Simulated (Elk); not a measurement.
# Ge under changes of volume

One of the cells (22.639 Å³/atom); the others are scaled copies at fixed shape and fractional positions:

```xyz
2
Lattice="0.0000 2.8289 2.8289 2.8289 0.0000 2.8289 2.8289 2.8289 0.0000" Properties=species:S:1:pos:R:3 pbc="T T T"
Ge    4.2434    4.2434    4.2434
Ge    2.8289    2.8289    2.8289
```

- Program: Elk 11.2.3 (patched build)
- Functional: r2SCAN
- Potentials or basis: APW+lo converged
- rgkmax: 10
- k mesh: 8 × 8 × 8
- Occupations: fermi-dirac, width 0.05 eV
- Spin: no spin polarisation

```tsv
volume (Å³/atom)	energy over the lowest point (meV/atom)	gap on the mesh (eV)
21.281	26.05	0.66
21.733	12.25	0.60
22.186	3.80	0.53
22.639	0.00	0.47
23.092	?	?
23.545	4.66	0.13
23.997	11.71	none
```

Question: What does the run at 23.092 Å³/atom give?

Answer: Energy over the lowest point 0.39 meV/atom; gap on the mesh 0.30 eV.

Worked out: A Birch-Murnaghan fit of order 3 (a polynomial in V^(-2/3)) to the other rows has its minimum at 22.81 Å³/atom with B0 = V·E''(V) = 70 GPa and B' = 6.0. It gives 0.54 meV/atom at 23.092 Å³/atom, against the run's 0.39.

Energies are extrapolated to zero smearing.

Caveats: this program builds an approximate local potential for meta-GGAs, so gaps lie well below those of generalised Kohn-Sham codes, and volumes and moduli can be off by 1 to 2 % and 10 %; some core charge leaks from the spheres.

A mesh can miss the band edges. Spin-orbit coupling on Ge is left out.

A gap of «none» marks a metal or a gap under the smearing width.

Time and hardware: 7 timed runs behind this (r2SCAN equation of state; inputs of 2 atoms) needed 49 to 63 s of wall time each (median 55 s), on 4 threads of AMD EPYC 9R45 (Zen 5). Launch command: `OMP_NUM_THREADS=4 elk`. The hosts were shared with other jobs.
